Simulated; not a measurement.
Start of a relaxation, 1 HCl a cell, upright, over a bridge Ir-Ir site (Ir, Fm-3m (No. 225), (1 1 1) face):

```yaml
crystal:
  lattice:
    - [5.47394, 0.00000, 0.00000]
    - [-2.73697, 4.74057, 0.00000]
    - [0.00000, 0.00000, 23.75225]
  atoms:
    - { symbol: Ir, position: [0.33333, 0.16667, 0.33681] }
    - { symbol: Ir, position: [0.33333, 0.66667, 0.33681] }
    - { symbol: Ir, position: [0.83333, 0.16667, 0.33681] }
    - { symbol: Ir, position: [0.83333, 0.66667, 0.33681] }
    - { symbol: Ir, position: [0.66667, 0.33333, 0.42834] }
    - { symbol: Ir, position: [0.66667, 0.83333, 0.42834] }
    - { symbol: Ir, position: [0.16667, 0.33333, 0.42834] }
    - { symbol: Ir, position: [0.16667, 0.83333, 0.42834] }
    - { symbol: Ir, position: [0.00000, 0.50000, 0.51988] }
    - { symbol: Ir, position: [0.00000, 0.00000, 0.51988] }
    - { symbol: Ir, position: [0.50000, 0.50000, 0.51988] }
    - { symbol: Ir, position: [0.50000, 0.00000, 0.51988] }
    - { symbol: Cl, position: [0.25000, 0.50000, 0.64366] }
    - { symbol: H, position: [0.25000, 0.50000, 0.69766] }
```

The calculation used DFT PBE, scalar-relativistic, plane waves, PAW. Plane waves to 420 eV, a k mesh through Γ of 4×4×1 on the computed 14-atom cell and Gaussian smearing (0.10 eV); no spin polarisation. The cell repeats along c with a dipole correction in the vacuum.

Atoms 1, 2, 3, 4 (counted from 1) are held. The cell is fixed. Force threshold 0.04 eV/Å.

```
step E − E_final (eV) largest force (eV/Å)
   1             0.167                 0.571
   2             0.104                 0.208
   3             0.070                 0.083
   4             0.049                 0.035
   5             0.040                 0.249
   6             0.044                 0.778
   7             0.036                 0.132
   8             0.031                 0.117
   9             0.033                 0.671
  10             0.027                 0.091
  11             0.023                 0.197
  12             0.016                 0.108
  13             0.010                 0.071
  14             0.009                 0.071
  15             0.045                 1.304
  16             0.006                 0.016
  17             0.006                 0.378
  18             0.004                 0.055
  19             0.003                 0.096
  20             0.002                 0.167
  21             0.002                 0.023
  22             0.002                 0.021
  23             0.001                 0.047
  24             0.001                 0.157
  25             0.000                 0.051
  26             0.000                 0.004
```

Q: What is the final structure?

A:
```yaml
crystal:
  lattice:
    - [5.47394, 0.00000, 0.00000]
    - [-2.73697, 4.74057, 0.00000]
    - [0.00000, 0.00000, 23.75225]
  atoms:
    - { symbol: Ir, position: [0.33333, 0.16667, 0.33681] }
    - { symbol: Ir, position: [0.33333, 0.66667, 0.33681] }
    - { symbol: Ir, position: [0.83333, 0.16667, 0.33681] }
    - { symbol: Ir, position: [0.83333, 0.66667, 0.33681] }
    - { symbol: Ir, position: [0.66669, 0.33339, 0.42836] }
    - { symbol: Ir, position: [0.66667, 0.83334, 0.42834] }
    - { symbol: Ir, position: [0.16668, 0.33336, 0.42834] }
    - { symbol: Ir, position: [0.16667, 0.83334, 0.42834] }
    - { symbol: Ir, position: [0.00005, 0.50008, 0.51991] }
    - { symbol: Ir, position: [0.00000, 0.00001, 0.51986] }
    - { symbol: Ir, position: [0.50003, 0.50008, 0.51991] }
    - { symbol: Ir, position: [0.50001, 0.00002, 0.51988] }
    - { symbol: Cl, position: [0.30239, 0.60477, 0.69990] }
    - { symbol: H, position: [0.16757, 0.33515, 0.70723] }
```

The end is the local minimum or symmetric point that this start leads to. The slab is only 4.5 Å thick, so the energy isn't converged with thickness.

Spin–orbit coupling is left out, which can shift energies with elements as heavy as these.

Cost: 1 run of about 8.9 core-minutes, on AMD EPYC 9R45 (Zen 5) (shared hosts).